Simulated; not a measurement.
# LiVSe2 (P-3m1): majority and minority states

The geometry is a structure from the Materials Project, held fixed and not relaxed.

Settings: PBE, 9×9×5 k mesh, Fermi–Dirac smearing of 0.05 eV. LAPW is all-electron LAPW. Site moments are integrated in spheres about the atoms. DFT+U (Dudarev's form): U = 4.0 eV on V d.

The run was typed so:

```yaml
crystal:
  lattice:
    - [3.5342255681, 0.0, 0.0]
    - [-1.767112784, 3.0607291247, 0.0]
    - [0.0, 0.0, 6.459159]
  atoms:
    - { symbol: Li, position: [0.0, 0.0, 0.5] }
    - { symbol: V, position: [0.0, 0.0, 0.0], spin: 2.0 }
    - { symbol: Se, position: [0.3333333333, 0.6666666667, 0.233269] }
    - { symbol: Se, position: [0.6666666667, 0.3333333333, 0.766731] }
magnetization:
  spin_polarized: true
kpoints:
  mp_grid: { grid: [9, 9, 5] }
scf:
  occupations: { method: fermi_dirac, width: 0.05 }
hamiltonian:
  xc: pbe
  pseudopotentials: { kind: all_electron, lapw: { basis_error: 0.001 } }
  hubbard: { sites: [{ species: V, l: d, u_eff: 4 }] }
output:
  forces: true
  stress: true
  eigenvalues: true
  hubbard: { sites: [{ species: V, l: d }] }
  populations: true
  dos: { projected: true, de: 0.1, e_range: [-10, 8] }
```

Command: `dft run input.yaml --threads 2 --pin off --max-ram 6144MiB --backend cpu --events-out ev --progress --plain --runs-dir out`

Density of states, smoothed by a Gaussian of 0.15 eV:

```tsv
E − E_F (eV)	majority (states/eV/cell)	minority (states/eV/cell)
-7.00	0.00	0.00
-6.75	0.05	0.00
-6.50	0.31	0.00
-6.25	0.57	0.00
-6.00	0.80	0.06
-5.75	0.93	0.40
-5.50	1.35	0.79
-5.25	1.52	1.37
-5.00	1.16	1.89
-4.75	0.78	1.49
-4.50	0.89	0.70
-4.25	1.45	0.69
-4.00	2.52	1.18
-3.75	3.12	1.43
-3.50	1.89	1.30
-3.25	1.58	1.21
-3.00	1.95	1.68
-2.75	1.77	2.23
-2.50	1.56	2.29
-2.25	1.85	1.85
-2.00	1.40	1.18
-1.75	1.23	0.77
-1.50	1.00	0.55
-1.25	0.75	0.37
-1.00	0.58	0.26
-0.75	0.48	0.19
-0.50	0.38	0.11
-0.25	0.13	0.02
0.00	0.01	0.00
0.25	0.11	0.00
0.50	1.14	0.00
0.75	2.40	0.01
1.00	1.22	0.18
1.25	1.42	0.76
1.50	1.56	1.45
1.75	1.91	1.29
2.00	1.70	0.67
2.25	0.51	1.90
2.50	0.04	2.57
2.75	0.00	2.81
3.00	0.00	2.59
3.25	0.01	2.71
3.50	0.09	2.06
3.75	0.21	0.94
4.00	0.35	0.23
4.25	0.53	0.25
4.50	0.79	0.37
```

Q: What spin moment does the cell carry?

A: 2.00 μB. Site moments (μB): Li1 0.00, V2 1.99, Se3 -0.07, Se4 -0.07.

Löwdin populations of d and f shells (filled inner shells left out):

```json
{"shell": "V2 3d", "up": "2.89", "down": "0.70"}
```

In at least one run the program's final test of stability wasn't made or came to no verdict. These are results for the start and cell typed. The real compound can order otherwise, in a larger cell, or not at all, since semilocal functionals without spin fluctuations often overstate magnetism; near a collapse of the moment, mesh and smearing move it by tens of per cent.

The run behind this (4 atoms in its input) took 12 min of wall time on 2 threads of Arm Neoverse V1, with a peak memory of 2.6 GiB. The host was shared, and the program was a development build.
